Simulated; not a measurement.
## Ti2O under changes of volume

One of the cells (11.596 Å³/atom); the others are scaled copies at fixed shape and fractional positions:

```
CELL_PARAMETERS angstrom
2.91940 0.00000 0.00000
-1.45970 2.52827 0.00000
0.00000 0.00000 4.71300
ATOMIC_POSITIONS crystal
Ti 0.33333 0.66667 0.72126
Ti 0.66667 0.33333 0.27874
O 0.00000 0.00000 0.00000
```

* Program: an electronic-structure code
* Functional: r2SCAN
* Potentials or basis: all-electron LAPW, scalar-relativistic
* Cutoff: 319 eV (chosen from the basis error)
* Basis error allowed: 0.002 eV/atom
* k mesh: 10 × 10 × 6
* Occupations: fermi-dirac, width 0.05 eV
* Spin: no spin polarisation

```csv
volume (Å³/atom),energy over the lowest point (meV/atom),pressure (GPa),largest force (eV/Å)
10.900,85.48,25.3,1.069
11.132,?,?,?
11.364,29.45,13.8,1.061
11.596,13.08,8.9,1.052
11.828,3.48,4.5,1.039
12.059,0.00,0.4,1.024
12.291,2.07,-3.2,1.007
```

Task: What does the run at 11.132 Å³/atom give?

Result: Energy over the lowest point 53.33 meV/atom; pressure 19.3 GPa; largest force 1.068 eV/Å.

Worked out: A Birch-Murnaghan fit of order 3 (a polynomial in V^(-2/3)) to the other rows has its minimum at 12.09 Å³/atom with B0 = V·E''(V) = 197 GPa and B' = 4.2 at fixed shape and positions, which overstates the stiffness. It gives 53.32 meV/atom at 11.132 Å³/atom, against the run's 53.33, and -dE/dV = 19.2 GPa, against 19.3.

Energies are extrapolated to zero smearing.

Caveats: forces of over 1 eV/Å show positions far from the minimum, so gaps and moduli don't describe the material at rest.

Run times: 7 timed runs behind this (r2SCAN single point; inputs of 3 atoms) took 13 to 14 s of wall time each (median 14 s), on 2 threads of Arm Neoverse V1. Launch command: `dft run input.yaml --threads 2 --pin off --max-ram 8192MiB --backend cpu --events-out ev --progress --plain --runs-dir out`. The hosts were shared, and the program was a development build.
